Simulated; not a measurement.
CaBr2 with sulfur replacing Br: gradients before and after relaxing the atoms

Start: a supercell of CaBr2 (space group Pnnm) built from a computed structure from the Materials Project (it need not be an observed phase), with all atoms left at the host's positions.

Space group Cm (No. 8); a = 19.1807, b = 8.7315, c = 13.3099 Å, β = 133.94°.

```csv
site,Wyckoff,site symmetry,x,y,z
Ca1,2a,m,0.0000,0.0000,0.0000
Ca2,2a,m,0.0000,0.5000,0.0000
Ca3,2a,m,0.5000,0.0000,0.5000
Ca4,2a,m,0.0000,0.0000,0.5000
Ca5,4b,1,0.7500,0.7500,0.0000
Ca7,4b,1,0.2500,0.7500,0.5000
S,2a,m,0.8363,0.0000,0.9740
Br10,2a,m,0.8363,0.5000,0.9740
Br11,2a,m,0.3363,0.0000,0.4740
Br12,2a,m,0.8363,0.0000,0.4740
Br13,2a,m,0.6637,0.0000,0.0260
Br14,2a,m,0.6637,0.5000,0.0260
Br15,2a,m,0.6637,0.5000,0.5260
Br16,2a,m,0.1637,0.5000,0.5260
Br17,4b,1,0.9137,0.7500,0.3015
Br19,4b,1,0.4137,0.7500,0.8015
Br21,4b,1,0.5863,0.7500,0.6985
Br23,4b,1,0.0863,0.7500,0.1985
```

One atom of each set is listed; the run and its k-mesh use a cell of 24 atoms with edges of 10.54, 10.54, 10.54 Å.

Level of theory: DFT, PBE, plane waves and PAW, scalar-relativistic, collinear spin, 420 eV cutoff, Γ-centred 3×3×3 k-points, Fermi–Dirac smearing 0.01 eV. Start moments as typed (μB): 1 on each S, none on the rest.

The largest force at the start is 0.24 eV/Å. Relaxing the ions at fixed cell moves them by 0.118 Å at most (atom 9, S) and 0.059 Å rms. End positions:

Ca1 (0.9956, 0.0000, 0.9989)
Ca2 (0.9984, 0.5000, 0.9999)
Ca3 (0.4982, 0.0000, 0.4938)
Ca4 (0.0027, 0.0000, 0.5032)
Ca5 (0.7500, 0.7531, 0.9991)
Ca7 (0.2505, 0.7502, 0.4993)
S (0.8400, 0.0000, 0.9857)
Br10 (0.8326, 0.5000, 0.9686)
Br11 (0.3339, 0.0000, 0.4671)
Br12 (0.8357, 0.0000, 0.4708)
Br13 (0.6637, 0.0000, 0.0295)
Br14 (0.6629, 0.5000, 0.0265)
Br15 (0.6676, 0.5000, 0.5314)
Br16 (0.1684, 0.5000, 0.5338)
Br17 (0.9173, 0.7551, 0.3003)
Br19 (0.4134, 0.7500, 0.8009)
Br21 (0.5865, 0.7556, 0.6970)
Br23 (0.0824, 0.7502, 0.1989)

| site | moved (Å) | first shell before | first shell after | V_zz before (10²¹ V/m²) | η before |
| --- | --- | --- | --- | --- | --- |
| Ca1 | 0.075 | 5 Br at 2.90–2.91 Å, 1 S at 2.91 Å | 1 S at 2.86 Å, 5 Br at 2.90–2.97 Å | 0.67 | 0.21 |
| Ca2 | 0.030 | 6 Br at 2.90–2.91 Å | 6 Br at 2.91 Å | -0.57 | 0.48 |
| Ca5 | 0.029 | 1 S at 2.90 Å, 5 Br at 2.90–2.91 Å | 1 S at 2.84 Å, 5 Br at 2.91–2.94 Å | -0.92 | 0.47 |
| Ca7 | 0.017 | 6 Br at 2.90–2.91 Å | 6 Br at 2.90–2.91 Å | -0.58 | 0.38 |
| S | 0.118 | 3 Ca at 2.90–2.91 Å | 3 Ca at 2.84–2.86 Å | 28.9 | 0.08 |
| Br10 | 0.056 | 3 Ca at 2.90–2.91 Å | 3 Ca at 2.91 Å | -11.57 | 0.62 |
| Br11 | 0.069 | 3 Ca at 2.90–2.91 Å | 3 Ca at 2.91–2.92 Å | -12.23 | 0.51 |
| Br13 | 0.047 | 3 Ca at 2.90–2.91 Å | 3 Ca at 2.91 Å | -11.41 | 0.49 |
| Br14 | 0.020 | 3 Ca at 2.90–2.91 Å | 3 Ca at 2.94–2.97 Å | -11.65 | 0.52 |
| Br16 | 0.076 | 3 Ca at 2.90–2.91 Å | 3 Ca at 2.91–2.92 Å | -11.38 | 0.55 |
| Br19 | 0.006 | 3 Ca at 2.90–2.91 Å | 3 Ca at 2.90–2.91 Å | -11.85 | 0.52 |

Question: What are V_zz and η after the relaxation?

Answer: 

```tsv
site	V_zz after	η after	change of V_zz
Ca1	0.71	0.06	+0.04
Ca2	-0.50	0.81	+0.07
Ca5	-1.09	0.42	-0.17
Ca7	-0.56	0.61	+0.02
S	28.7	0.08	-0.24
Br10	-11.47	0.54	+0.10
Br11	-12.22	0.51	+0.01
Br13	-11.30	0.56	+0.11
Br14	-11.79	0.53	-0.14
Br16	-11.14	0.57	+0.24
Br19	-11.77	0.53	+0.08
```

The largest change of V_zz is on S, from 28.9 to 28.7. The whole tensor moves most on Br19, by 0.90 along its most changed direction. In per cent, |V_zz| changes by -12 to +17 on Ca, -1 on S, -2 to +1 on Br (all sites that start above 0.5). Where |V_zz| stays above 0.1, η moves most on Ca2, from 0.48 to 0.81. The table leaves out 7 of the 18 sites, with |V_zz| up to 12.28; their tensors move by 0.43 at most along any direction. The statements above cover all sites. The host's own positions weren't relaxed first, so part of the change far from the defect can be the host's relaxation.

The defect repeats with the cell of 24 atoms, so it feels its images: sites between two images don't show the values beside a lone defect, and zeros or small values of η there can come from the images' arrangement. Br and Ca carry a gradient in the pure host already, so the values there aren't the defect's effect alone. With a gap of 0.8 eV on this mesh, small gradients can still move by 0.1 × 10²¹ V/m² or more as the k-mesh gets denser.
Before: The neighbours have not yet relaxed around the defect (largest force 0.24 eV/Å), so a real crystal will differ.
After: The relaxation keeps the site symmetry m of the start, so the impurity can move only within its mirror plane; a start off the site could end lower.

Cost: of two timed runs behind this (inputs of 24 atoms), the shorter took 1.7 min of wall time and the longer 3.6 min, on 4 threads of Intel Xeon Platinum 8175M (Skylake/Cascade Lake). Launch command: `dft run input.yaml --threads 4 --pin off --max-ram 8192MiB --backend cpu --events-out ev --progress --plain --runs-dir out`. The machines were shared, and the program was a development build.
